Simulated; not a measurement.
**Cu$_{3}$SbSe$_{4}$ single point**

Input file of the program:

```yaml
crystal:
  lattice:
    - [0.0, 5.684274, 0.0]
    - [5.684274, 0.0, 0.0]
    - [2.842137, 2.842137, -5.663288]
  atoms:
    - { symbol: Cu, position: [0.5, 0.5, 0.0] }
    - { symbol: Sb, position: [0.0, 0.0, 0.0] }
    - { symbol: Se, position: [0.61081, 0.61081, 0.26258] }
    - { symbol: Se, position: [0.38919, 0.87339, 0.73742] }
    - { symbol: Se, position: [0.12661, 0.12661, 0.26258] }
    - { symbol: Se, position: [0.87339, 0.38919, 0.73742] }
    - { symbol: Cu, position: [0.75, 0.25, 0.5] }
    - { symbol: Cu, position: [0.25, 0.75, 0.5] }
  symmetry: { tolerance: 0.0003 }
kpoints:
  mp_grid: { grid: [7, 7, 7], shift: [0, 0, 0] }
  band_path:
    path:
      - [0.0, 0.0, 0.0]
      - [0.5, 0.5, 0.5]
      - [0.5, 0.5, 0.25]
      - [0.0, 0.5, 0.0]
      - [0.0, 0.0, 0.0]
      - [0.0, 0.0, -0.5]
      - [0.0, 0.37407188, -0.31296406]
      - [0.0, 0.62592812, 0.31296406]
      - [0.0, 0.0, 0.0]
      - [0.5, 0.5, 0.5]
      - [0.37407188, 0.62592812, 0.5]
    npoints: 6
magnetization:
  spin_polarized: false
scf:
  occupations: { method: fermi_dirac, width: 0.0831 }
  lower_state_search: "off"
  max_iter: 200
hamiltonian:
  pseudopotentials: { kind: paw }
  xc: r2scan
basis:
  ecutwfc: 500
  fft_grid_basis: typed
output:
  forces: true
  stress: true
  eigenvalues: true
  bader: true
  populations: true
  elf: true
  write_potential: true
  volumetric_format: npy
  dos:
    e_range: [-12, 8]
    de: 0.05
    projected: { site_lists: { Cu: [Cu], Sb: [Sb], Se: [Se] } }
  write_density: true
checkpoint:
  read: saved_state
```

Run as

```sh
dft run input.yaml --threads 1 --pin off --max-ram 2560MiB --backend cpu --events-out ev --progress --plain --runs-dir out
```

The run starts from an earlier solution of this cell. 

Output (shortened):

```
Pseudopotentials: kind: paw
Pseudopotential: Cu, paw, valence charge 19, recommended cutoff 500 eV (meta_gga), Cu.paw
Pseudopotential: Sb, paw, valence charge 15, recommended cutoff 500 eV (meta_gga), Sb.paw
Pseudopotential: Se, paw, valence charge 16, recommended cutoff 500 eV (meta_gga), Se.paw
Functional definition: r2SCAN
  exchange = r2scan_x(k0 = k0, k1 = k1, a1 = a1)
  correlation = r2scan_c
Crystal: 8 atoms, lattice volume = 182.986 Å³
Basis set: ecut = 500 eV, 4661 PW (Γ), exchange–correlation on 180×180×216 points (64 copies of the dense FFT grid, shifted against one another)
Bands: 82, of which v1, the nominal top of the filled ones, is band 68 counted from 1 (67 counted from 0)
Symmetry: 8 space group operations
Space group: I-42m (ITA 121), of the structure as read, at distance tolerance 1.7e-3 Å
k-points: 40 of 343 (time reversal used)
Initial density: read from a saved state, or passed on in memory by an earlier SCF of this step, an earlier step, the calling program or the single point that the run made first
Functional: x = r2scan, c = r2scan; τ floored in thin density (d = 2e-4 eV/Å³)
SCF iter   1: F=-48307.1590 eV  Δρ=8.96e-4  dr2=8.49e-4  dr2_τ=1.45e-4
SCF iter   2: F=-48307.1592 eV  Δρ=5.57e-4  dr2=4.89e-4  dr2_τ=2.83e-5
SCF iter   3: F=-48307.1592 eV  Δρ=4.61e-4  dr2=2.79e-4  dr2_τ=6.78e-6
SCF iter   4: F=-48307.1594 eV  Δρ=1.18e-4  dr2=2.84e-5  dr2_τ=1.41e-6
SCF iter   5: F=-48307.1593 eV  Δρ=8.32e-5  dr2=9.07e-6  dr2_τ=3.22e-7
SCF iter   6: F=-48307.1593 eV  Δρ=1.11e-4  dr2=1.54e-5  dr2_τ=9.20e-8
SCF iter   7: F=-48307.1593 eV  Δρ=3.28e-5  dr2=1.46e-6  dr2_τ=2.37e-8
SCF iter   8: F=-48307.1593 eV  Δρ=1.46e-5  dr2=4.14e-7  dr2_τ=2.62e-9
SCF iter   9: F=-48307.1593 eV  Δρ=4.55e-6  dr2=5.39e-8  dr2_τ=6.45e-10
Free energy (F): -48307.1593 eV
Harris-Foulkes:  -48307.1593 eV  (|F-HF|=1.93e-8)
Internal energy: -48307.1294 eV  (E = F + TS)
E sigma→0 (E₀):  -48307.1444 eV
Entropy (-TS):   -0.0299 eV (-3.736 meV/atom)
Fermi energy:    8.9257 eV
--- Forces (eV/Å), atoms counted from 1 ---
  atom   1  Cu     0.0000     0.0000     0.0000
  atom   2  Sb     0.0000     0.0000     0.0000
  atom   3  Se    -0.3208    -0.3208    -0.2450
  atom   4  Se    -0.3208     0.3208     0.2450
  atom   5  Se     0.3208     0.3208    -0.2450
  atom   6  Se     0.3208    -0.3208     0.2450
  atom   7  Cu     0.0000     0.0000     0.0000
  atom   8  Cu     0.0000     0.0000     0.0000
--- Stress (GPa, compression-positive) ---
       -0.1990       0.0000       0.0000
        0.0000      -0.1990       0.0000
        0.0000       0.0000      -0.1798
  P = ⅓ Tr σ = -0.1926 GPa (-1.926 kbar)
--- Bader charges: 8 sites ---
  site symbol  charge [e]  shift [e]
     0     Cu      0.4449     0.0018
     1     Sb      1.0955     0.0028
     2     Se     -0.6030     0.0018
     3     Se     -0.6030     0.0018
     4     Se     -0.6030     0.0018
     5     Se     -0.6030     0.0018
     6     Cu      0.4357     0.0013
     7     Cu      0.4357     0.0013
```

Origin: a database entry at a rescaled volume.

Timing: the run behind this (8 atoms in its input) took 5.5 min (wall time) on one thread (processor not recorded). The program was a development build.
